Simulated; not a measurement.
**Trial structures of HBr**

HBr was placed in 5 structures, taken from a database of computed structures, borrowed from other compounds or built from prototypes, and relaxed with PBEsol and then r2SCAN+rVV10, symmetry kept. Energies are static, from a final single point; gaps are the least over its mesh and special points. Computed values for non-magnetic cells; some structures come from databases, others from prototypes and may be hypothetical.

| start | ends in | volume (Å³/atom) | energy, r2SCAN+rVV10 (meV/atom) | gap, r2SCAN+rVV10 (eV) | shaken (PBEsol) |
| --- | --- | --- | --- | --- | --- |
| CsCl type (No. 221) | Pm-3m | 14.62 | 1629 | metal | falls 1390 meV |
| database cell Cmc2_1 (4 atoms) | Cmc2_1 | 21.50 | 0 | 5.16 | returns (8 atoms) |
| TlCl type (No. 63) | Cmcm | 24.96 | 47 | 4.80 | falls 61 meV |
| HgF type (No. 139) | I4/mmm | 27.45 | 62 | 4.91 | falls 67 meV |
| BeO type (No. 186) | P6_3/mmc | 17.25 | 439 | 1.41 | falls 338 meV |

Energies count from the lowest cell; the last column tells what a randomly displaced small cell does when relaxed without symmetry, which tests only the distortions that fit it.

Of the symmetric cells the lowest is the one started from database cell Cmc2_1 (4 atoms), which ends in Cmc2_1 (No. 36), 47 meV an atom below the next (TlCl type (No. 63)). With PBEsol some shaken cells land within 15 meV an atom of the lowest symmetric one. Other structures, not tried here, could lie lower.

The falls are PBEsol's, in meV an atom on the shaken cell's own mesh; a cell that falls isn't a minimum, and its place in the table may change once it distorts.

The cells in order of energy (the first three):
- database cell Cmc2_1 (4 atoms): Cmc2_1, 21.50 Å³ an atom. H is surrounded by 1 Br at 1.45 Å; Br is surrounded by 1 H at 1.45 Å.
- TlCl type (No. 63): Cmcm, 24.96 Å³ an atom. H has 1 Br at 1.43 Å; Br has 1 H at 1.43 Å.
- HgF type (No. 139): I4/mmm, 27.45 Å³ an atom. Around H lie 1 Br at 1.43 Å; around Br lie 1 H at 1.43 Å.

The lowest symmetric cell:
```
H Br
1.0
     3.05938   -2.61311    0.00000
     3.05938    2.61311    0.00000
     0.00000    0.00000    5.37822
H Br
2 2
Direct
  0.93996 0.06004 0.68444
  0.06004 0.93996 0.18444
  0.74261 0.25739 0.49456
  0.25739 0.74261 0.99456
```

The runs are scalar-relativistic, without spin-orbit coupling.

Wall times: r2SCAN+rVV10 single point (5 runs, 2 to 4 atoms), 2 to 18 s each; PBEsol relaxation (10 runs, 2 to 8 atoms), 3.1 s to 8.7 min each; r2SCAN+rVV10 relaxation (5 runs, 2 to 4 atoms), 5.7 to 64 s each. They ran on 2 threads of Arm Neoverse V2 or Intel Xeon 6975P-C (Granite Rapids). Launch command: `dft run input.yaml --threads 2 --pin off --max-ram 2211MiB --backend cpu --events-out ev --progress --plain --runs-dir out`. The times give a sense of scale, and aren't a controlled comparison. The hosts were shared with other jobs. The program was a development build.
